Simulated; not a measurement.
SrBr2 (P4_2/mnm) from a database of computed structures, relaxed with r2SCAN, was run under altered settings. All numbers are computed, without spin polarisation but where a row says otherwise.

```yaml
crystal:
  lattice:
    - [7.10955, 0.00000, 0.00000]
    - [0.00000, 7.10955, 0.00000]
    - [0.00000, 0.00000, 4.66582]
  atoms:
    - { symbol: Sr, position: [0.00000, 0.00000, 0.00000] }
    - { symbol: Sr, position: [0.50000, 0.50000, 0.50000] }
    - { symbol: Br, position: [0.30353, 0.30353, 0.00000] }
    - { symbol: Br, position: [0.69647, 0.69647, 0.00000] }
    - { symbol: Br, position: [0.19647, 0.80353, 0.50000] }
    - { symbol: Br, position: [0.80353, 0.19647, 0.50000] }
```

The base run's other keys:
```yaml
kpoints:
  mp_grid: { grid: [2, 2, 4] }
hamiltonian:
  xc: hse06
scf:
  occupations: { method: fixed }
  n_extra_bands: 5
```

It takes 13 iterations with 4603 plane waves at 420 eV and 9 k points, and leaves a mean stress of +0.21 GPa. The gap over this mesh is 5.617 eV. It ran on 4 threads of Arm Neoverse N1 (shared host).

Outcomes, with energy and stress as changes against the base:
```csv
setting,outcome,ΔF (meV/atom),Δ mean stress (GPa),gap on the mesh (eV),iterations,wall time
"PBE hybrid, exx coeff 0.35, omega 0.2078 1/Å",converged,–,-0.1,6.098,17,45 s
basis.ecutwfc: 350,"converged, warned",+2.9,0.0,5.617,12,28 s
```
A dash marks a value that wasn't obtained or can't be compared. Stress is positive in compression. The base took 38 s. The base's mesh is coarse for a hybrid, so its own values aren't converged.

- PBE hybrid, exx coeff 0.35, omega 0.2078 1/Å. That is 35 % exact exchange, screened with ω = 0.2078 1/Å, against HSE06's 25 % screened at 0.208 1/Å. The mean stress moves by -0.1 GPa and the gap on the mesh by +0.481 eV (to 6.098). Totals of different functionals aren't comparable.
- basis.ecutwfc: 350. 3459 plane waves in place of 4603. The free energy moves by +2.9 meV an atom, the mean stress by 0.0 GPa and the gap on the mesh by 0.000 eV (to 5.617). The basis is too small: these are errors of the cutoff. Warned: cutoff below recommended.

Spin-orbit coupling is left out.

The program warns that its thresholds are loose for a hybrid's stress.

The meshes of the hybrids are coarse, so their gaps aren't converged to the digits shown.
